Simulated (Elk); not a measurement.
**Core levels of LiZn**

```
CELL_PARAMETERS angstrom
0.00000 3.03182 3.03182
3.03182 0.00000 3.03182
3.03182 3.03182 0.00000
ATOMIC_POSITIONS crystal
Li 0.75000 0.75000 0.75000
Li 0.50000 0.50000 0.50000
Zn 0.25000 0.25000 0.25000
Zn 0.00000 0.00000 0.00000
```

Atom numbers follow the list: Li1, Li2, Zn3, Zn4.

Conventional cell: a = 6.064 Å, b = 6.064 Å, c = 6.064 Å, α = 90.00°, β = 90.00°, γ = 90.00°. Li (atom 1) has 4 Li at 2.63 Å and 4 Zn at 2.63 Å as nearest neighbours. Around Zn (atom 3) lie 4 Li at 2.63 Å and 4 Zn at 2.63 Å.

The cell is the one relaxed in the Materials Project (mp-1934), not relaxed further here; entries there can be hypothetical.

These are results of Elk 11.2.3 with local patches, DFT, PBE, all-electron APW+lo, Dirac cores, scalar-relativistic bands, not measurements.

Sampling and basis: a Γ-centred 9×9×9 k mesh, Fermi–Dirac smearing of 0.0544 eV, R·Kmax = 8 on the mean sphere radius, lmax = 10, no spin polarisation; no run of a second program bears this one out, and levels, gaps and moments can depend on Elk's basis and start.

Levels are Kohn–Sham eigenvalues in eV below the Fermi level. Cores are solved by the Dirac equation on point nuclei, without Breit or QED terms; the bands are scalar-relativistic. These are initial-state values: measured binding energies are usually larger (except deep s levels of the heaviest atoms), while splittings and shifts carry over better.

**Question.** List the core levels of Zn3.

**Answer.** 1s 9520.3, 2s 1155.01, 2p1/2 1016.78, 2p3/2 992.91, 3s 126.10.

**Question.** What are the spin–orbit splittings of the core shells of Zn3?

**Answer.** 2p 23.9 eV.

Time and hardware: the Elk run behind this (4 atoms in its input) took 2.7 min (wall time) on one thread of Intel Xeon Platinum 8259CL (Skylake/Cascade Lake). Command: `OMP_NUM_THREADS=1 elk`. The host was shared, so the time is rough.
